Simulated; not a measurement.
## CaBr$_{2}$ at several levels of theory

One geometry, relaxed with PBE, and single points on it; plane waves with PAW potentials, scalar-relativistic unless the row names spin-orbit coupling. No spin polarisation. Meshes are on the primitive cell of 6 atoms. Gaps are the least over mesh and band path; pressure is positive in compression. Smearing is Gaussian, 0.02 eV.

```cif
data_structure
_symmetry_space_group_name_H-M 'P 1'
_symmetry_Int_Tables_number 1
_cell_length_a 6.7095
_cell_length_b 6.9692
_cell_length_c 4.3871
_cell_angle_alpha 90.000
_cell_angle_beta 90.000
_cell_angle_gamma 90.000
_cell_volume 205.14
loop_
_atom_site_label
_atom_site_type_symbol
_atom_site_fract_x
_atom_site_fract_y
_atom_site_fract_z
_atom_site_occupancy
Ca1 Ca 0.00000 0.00000 0.00000 1
Ca2 Ca 0.50000 0.50000 0.50000 1
Br1 Br 0.27560 0.32894 0.00000 1
Br2 Br 0.72440 0.67106 0.00000 1
Br3 Br 0.77560 0.17106 0.50000 1
Br4 Br 0.22440 0.82894 0.50000 1
```

```tsv
level	cutoff (eV)	k mesh	gap (eV)	pressure (GPa)	rough cost with bands (core-min)
PBE	420	4×4×6	4.55	0.0	2.3
r2SCAN	500	4×4×6	5.11	-0.7	3
PBE with spin-orbit coupling	420	4×4×6	4.50	0.0	6
LDA	420	4×4×6	4.20	-2.9	2.1
```

Hardware for the timed runs behind this: one thread of Intel Xeon Platinum 8488C (Sapphire Rapids). The hosts were shared with other jobs. The program was a development build.
